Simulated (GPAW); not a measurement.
The system is HfTe2.

```
CELL_PARAMETERS angstrom
3.99240 0.00000 0.00000
-1.99620 3.45752 0.00000
0.00000 0.00000 7.03236
ATOMIC_POSITIONS crystal
Hf 0.00000 0.00000 0.00000
Te 0.66667 0.33333 0.75270
Te 0.33333 0.66667 0.24730
```

The cell is a database's computed one.

```yaml
Program: GPAW 26.7.0
Task: relaxation of cell and atoms
Functional: AM05
Dispersion: D4
Potentials_or_basis: PAW data sets generated in the run's folder for this functional
Cutoff: 600 eV
Basis: pw
k_mesh: 6 × 6 × 3
Occupations: fermi-dirac, width 0.05 eV
Spin: no spin polarisation
```

At the start: pressure -2.9 GPa; volume 32.36 Å³/atom.

Problem. How do energy, volume and symmetry change on relaxing?

Solution. Over 12 steps the energy falls by 38.8 meV/atom and the volume is 27.88 Å³/atom (-13.8 %); space group P-3m1 (No. 164, to 0.05 Å).

Step by step:
| step | energy change (eV) | largest force (eV/Å) | pressure (GPa) | volume (Å³) |
| --- | --- | --- | --- | --- |
| 1 | 0.0000 | 0.0749 | -2.91 | 97.07 |
| 2 | -0.0152 | 0.0106 | -2.43 | 96.26 |
| 3 | -0.0545 | 0.4343 | 0.26 | 92.01 |
| 4 | -0.0603 | 0.4033 | 0.26 | 91.69 |
| 5 | -0.0837 | 0.0398 | -0.21 | 89.35 |
| 6 | -0.0845 | 0.0539 | -0.20 | 89.41 |
| 7 | -0.0893 | 0.1215 | -0.18 | 89.28 |
| 8 | -0.0968 | 0.1832 | -0.15 | 88.27 |
| 9 | -0.1014 | 0.2034 | 0.30 | 84.02 |
| 10 | -0.1118 | 0.1463 | -0.03 | 85.52 |
| 11 | -0.1152 | 0.0831 | -0.02 | 84.74 |
| 12 | -0.1165 | 0.0031 | 0.01 | 83.65 |

Final structure:
```
Hf Te
1.0
     3.84115    0.00000    0.00000
    -1.92058    3.32654    0.00000
     0.00000    0.00000    6.54640
Hf Te
1 2
Direct
  0.00000 0.00000 0.00000
  0.66667 0.33333 0.72766
  0.33333 0.66667 0.27234
```

Caveat: the real-space grid changes only in steps as the cell moves.

Time and hardware: the AM05+D4 cell relaxation behind this (3 atoms in its input) took 5.7 min (wall time) on one thread of Intel Xeon Platinum 8488C (Sapphire Rapids). The host was shared, so the time is rough.
